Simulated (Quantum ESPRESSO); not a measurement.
# Mo2N (R-3m) in Quantum ESPRESSO: single point with PBEsol

Aim: the single point of Mo2N with PBEsol.

All numbers are computed with Quantum ESPRESSO 7.5; they aren't measurements. Logs are shortened: lines on timing, memory, paths and dates and some standing lists are left out, and cuts for length are marked.

## (1) Starting point

The structure is trigonal, space group R-3m (No. 166). Conventional cell: a = 2.882 Å, b = 2.882 Å, c = 15.006 Å, α = 90.00°, β = 90.00°, γ = 120.00°. Around Mo (site symmetry 3m) lie 3 N at 2.15 Å. N (site symmetry -3m) is surrounded by 6 Mo at 2.15 Å.

The cell comes from a database or a generator and needn't be the stable form of this composition.

## (2) Single point, PBEsol

run.py reads:

```python
import numpy as np
from ase.calculators.espresso import Espresso, EspressoProfile
from ase.io import read

atoms = read('POSCAR')

input_data = {
    'control': {'calculation': 'scf', 'prefix': 'pwscf', 'outdir': './tmp', 'tprnfor': True, 'tstress': True, 'disk_io': 'nowf'},
    'system': {'ecutwfc': 45.0, 'ecutrho': 360.0, 'nbnd': 24, 'occupations': 'smearing', 'smearing': 'fd', 'degauss': 0.00367493},
    'electrons': {'conv_thr': 6e-10, 'electron_maxstep': 120, 'mixing_beta': 0.5},
}
pseudopotentials = {'Mo': 'mo_pbesol_v1.uspp.F.UPF', 'N': 'n_pbesol_v1.2.uspp.F.UPF'}
profile = EspressoProfile(command='mpirun -n 2 pw.x -nk 2', pseudo_dir='pseudo')
dft = Espresso(profile=profile, input_data=input_data, pseudopotentials=pseudopotentials, kpts=(11, 11, 11), koffset=(0, 0, 0))
atoms.calc = dft

print(f'energy {atoms.get_potential_energy():.8f} eV')
print('forces (eV/A)')
print(np.round(atoms.get_forces(), 6))
print('stress (eV/A^3, Voigt)')
print(np.round(atoms.get_stress(), 8))
print(f'Fermi level {dft.get_fermi_level():.4f} eV')
```

POSCAR reads:

```
Mo2N
1.0
    1.4407811828      0.8318354037      5.0020960731
   -1.4407811828      0.8318354037      5.0020960731
    0.0000000000     -1.6636708075      5.0020960731
Mo N
2 1
Direct
    0.7571085200      0.7571085200      0.7571085200
    0.2428914800      0.2428914800      0.2428914800
    0.0000000000      0.0000000000      0.0000000000
```

Potentials or basis: GBRV 1.5 PBEsol.

The run is started by

```
> OMP_NUM_THREADS=1 python run.py
```

The program printed:

```text
energy -4066.12627721 eV
forces (eV/A)
[[ 0.        0.       -0.281285]
 [-0.       -0.        0.281285]
 [-0.        0.        0.      ]]
stress (eV/A^3, Voigt)
[ 0.03950098  0.03950098  0.06716966  0.         -0.         -0.        ]
Fermi level 20.8546 eV
```

espresso.pwi:

```text
&CONTROL
   calculation      = 'scf'
   tstress          = .true.
   tprnfor          = .true.
   outdir           = './tmp'
   prefix           = 'pwscf'
   disk_io          = 'nowf'
   pseudo_dir       = 'pseudo'
/
&SYSTEM
   nbnd             = 24
   ecutwfc          = 45.0
   ecutrho          = 360.0
   occupations      = 'smearing'
   degauss          = 0.00367493
   smearing         = 'fd'
   ntyp             = 2
   nat              = 3
   ibrav            = 0
/
&ELECTRONS
   electron_maxstep = 120
   conv_thr         = 6e-10
   mixing_beta      = 0.5
/
&IONS
/
&CELL
/
&FCP
/
&RISM
/
ATOMIC_SPECIES
Mo 95.95 mo_pbesol_v1.uspp.F.UPF
N 14.007 n_pbesol_v1.2.uspp.F.UPF

K_POINTS automatic
11 11 11  0 0 0

CELL_PARAMETERS angstrom
1.44078118280000 0.83183540370000 5.00209607310000
-1.44078118280000 0.83183540370000 5.00209607310000
0.00000000000000 -1.66367080750000 5.00209607310000

ATOMIC_POSITIONS angstrom
Mo 0.0000000000 -0.0000000001 11.3613886644  
Mo -0.0000000000 -0.0000000000 3.6448995549  
N 0.0000000000 0.0000000000 0.0000000000
```

espresso.pwo:

```text
This program is part of the open-source Quantum ESPRESSO suite
     for quantum simulation of materials; please cite
         "P. Giannozzi et al., J. Phys.:Condens. Matter 21 395502 (2009);
         "P. Giannozzi et al., J. Phys.:Condens. Matter 29 465901 (2017);
         "P. Giannozzi et al., J. Chem. Phys. 152 154105 (2020);
     in publications or presentations arising from this work. More details at

Warning: card &CELL ignored
Warning: card &FCP ignored
Warning: card &RISM ignored

     Message from routine setup:
[... 7 lines left out ...]
     --------------------
     sticks:   dense  smooth     PW     G-vecs:    dense   smooth      PW
     Sum        1497     747    255                28029     9905    2021

     Using Slab Decomposition

     bravais-lattice index     =            0
     lattice parameter (alat)  =       9.9617  a.u.
     unit-cell volume          =     242.7366 (a.u.)^3
     number of atoms/cell      =            3
     number of atomic types    =            2
     number of electrons       =        33.00
     number of Kohn-Sham states=           24
     kinetic-energy cutoff     =      45.0000  Ry
     charge density cutoff     =     360.0000  Ry
     scf convergence threshold =      6.0E-10
     mixing beta               =       0.5000
     number of iterations used =            8  plain     mixing
     Exchange-correlation= SLA  PW   PSX  PSC
                           (   1   4  10   8   0   0   0)

     celldm(1)=   9.961701  celldm(2)=   0.000000  celldm(3)=   0.000000
     celldm(4)=   0.000000  celldm(5)=   0.000000  celldm(6)=   0.000000

     crystal axes: (cart. coord. in units of alat)
               a(1) = (   0.273315   0.157798   0.948893 )
               a(2) = (  -0.273315   0.157798   0.948893 )
               a(3) = (   0.000000  -0.315597   0.948893 )

     reciprocal axes: (cart. coord. in units 2 pi/alat)
               b(1) = (  1.829391  1.056200  0.351286 )
               b(2) = ( -1.829391  1.056200  0.351286 )
               b(3) = (  0.000000 -2.112399  0.351286 )

     PseudoPot. # 1 for Mo read from file:
     mo_pbesol_v1.uspp.F.UPF
     Pseudo is Ultrasoft + core correction, Zval = 14.0
     Generated by new atomic code, or converted to UPF format
     Using radial grid of  889 points,  6 beta functions with:
                l(1) =   0
                l(2) =   0
                l(3) =   1
                l(4) =   1
                l(5) =   2
                l(6) =   2
     Q(r) pseudized with  6 coefficients,  rinner =    1.000   1.000   1.000
                                                       1.000   1.000

     PseudoPot. # 2 for N  read from file:
     n_pbesol_v1.2.uspp.F.UPF
     Pseudo is Ultrasoft + core correction, Zval =  5.0
     Generated by new atomic code, or converted to UPF format
     Using radial grid of  729 points,  4 beta functions with:
                l(1) =   0
                l(2) =   0
                l(3) =   1
                l(4) =   1
     Q(r) pseudized with  8 coefficients,  rinner =    0.900   0.900   0.900

     atomic species   valence    mass     pseudopotential
     Mo               14.00    95.95000     Mo( 1.00)
     N                 5.00    14.00700     N ( 1.00)

     12 Sym. Ops., with inversion, found

   Cartesian axes

     site n.     atom                  positions (alat units)
         1        Mo     tau(   1) = (   0.0000000  -0.0000000   2.1552457  )
         2        Mo     tau(   2) = (  -0.0000000  -0.0000000   0.6914343  )
         3        N      tau(   3) = (   0.0000000   0.0000000   0.0000000  )

     number of k points=   146  Fermi-Dirac smearing, width (Ry)=  0.0037

     Number of k-points >= 100: set verbosity='high' to print them.

     Dense  grid:    28029 G-vectors     FFT dimensions: (  64,  64,  64)

     Smooth grid:     9905 G-vectors     FFT dimensions: (  45,  45,  45)

     Initial potential from superposition of free atoms

     starting charge      32.9981, renormalised to      33.0000
     Starting wfcs are   30 randomized atomic wfcs

     Self-consistent Calculation

     iteration #  1     ecut=    45.00 Ry     beta= 0.50
     Davidson diagonalization with overlap
     ethr =  1.00E-02,  avg # of iterations =  2.1

     total energy              =    -298.72500832 Ry
     estimated scf accuracy    <       0.34170934 Ry

     iteration #  2     ecut=    45.00 Ry     beta= 0.50
     Davidson diagonalization with overlap
     ethr =  1.04E-03,  avg # of iterations =  2.1

     total energy              =    -298.77185913 Ry
     estimated scf accuracy    <       0.40559837 Ry

     iteration #  3     ecut=    45.00 Ry     beta= 0.50
     Davidson diagonalization with overlap
     ethr =  1.04E-03,  avg # of iterations =  2.0

     total energy              =    -298.85134152 Ry
     estimated scf accuracy    <       0.02404370 Ry

     iteration #  4     ecut=    45.00 Ry     beta= 0.50
     Davidson diagonalization with overlap
     ethr =  7.29E-05,  avg # of iterations =  2.3

     total energy              =    -298.85468903 Ry
     estimated scf accuracy    <       0.00082450 Ry

     iteration #  5     ecut=    45.00 Ry     beta= 0.50
     Davidson diagonalization with overlap
     ethr =  2.50E-06,  avg # of iterations =  3.6

     total energy              =    -298.85476296 Ry
     estimated scf accuracy    <       0.00011884 Ry

     iteration #  6     ecut=    45.00 Ry     beta= 0.50
     Davidson diagonalization with overlap
     ethr =  3.60E-07,  avg # of iterations =  2.0

     total energy              =    -298.85479172 Ry
     estimated scf accuracy    <       0.00001776 Ry

     iteration #  7     ecut=    45.00 Ry     beta= 0.50
     Davidson diagonalization with overlap
     ethr =  5.38E-08,  avg # of iterations =  2.0

     total energy              =    -298.85479517 Ry
     estimated scf accuracy    <       0.00000026 Ry

     iteration #  8     ecut=    45.00 Ry     beta= 0.50
     Davidson diagonalization with overlap
     ethr =  7.84E-10,  avg # of iterations =  2.9

     total energy              =    -298.85479528 Ry
     estimated scf accuracy    <       0.00000001 Ry

     iteration #  9     ecut=    45.00 Ry     beta= 0.50
     Davidson diagonalization with overlap
     ethr =  3.30E-11,  avg # of iterations =  2.8

     total energy              =    -298.85479528 Ry
     estimated scf accuracy    <          1.1E-09 Ry

     iteration # 10     ecut=    45.00 Ry     beta= 0.50
     Davidson diagonalization with overlap
     ethr =  3.32E-12,  avg # of iterations =  2.0

     End of self-consistent calculation

     Number of k-points >= 100: set verbosity='high' to print the bands.

     the Fermi energy is    20.8546 ev

!    total energy              =    -298.85479528 Ry
     estimated scf accuracy    <          3.0E-10 Ry
     smearing contrib. (-TS)   =      -0.00100013 Ry
     internal energy E=F+TS    =    -298.85379515 Ry

     The total energy is F=E-TS. E is the sum of the following terms:
     one-electron contribution =     -30.93512579 Ry
     hartree contribution      =      37.36711432 Ry
     xc contribution           =     -43.81814172 Ry
     ewald contribution        =    -261.46764196 Ry

     convergence has been achieved in  10 iterations

     Forces acting on atoms (cartesian axes, Ry/au):

     atom    1 type  1   force =     0.00000000    0.00000000   -0.01094025
     atom    2 type  1   force =    -0.00000000   -0.00000000    0.01094025
     atom    3 type  2   force =    -0.00000000    0.00000000    0.00000000

     Total force =     0.015472     Total SCF correction =     0.000135

     Computing stress (Cartesian axis) and pressure

          total   stress  (Ry/bohr**3)                   (kbar)     P=      -78.06
  -0.00043022   0.00000000   0.00000000          -63.29        0.00        0.00
   0.00000000  -0.00043022  -0.00000000            0.00      -63.29       -0.00
  -0.00000000  -0.00000000  -0.00073157           -0.00       -0.00     -107.62

=------------------------------------------------------------------------------=
   JOB DONE.
=------------------------------------------------------------------------------=
```

Run time: 98 s. Hardware: 2 MPI ranks of Arm Neoverse V2, shared host; peak memory 0.28 GiB.

What came out:

```
Free energy            : -4066.1266 eV
Pressure               : -7.8 GPa
Largest force          : 0.281 eV/Å
Band gap on the k mesh : none (metal or under the smearing width)
```

Forces in eV/Å, atoms in the order of the input:
```
Mo   0.000  0.000 -0.281
Mo   0.000  0.000  0.281
N    0.000  0.000  0.000
```
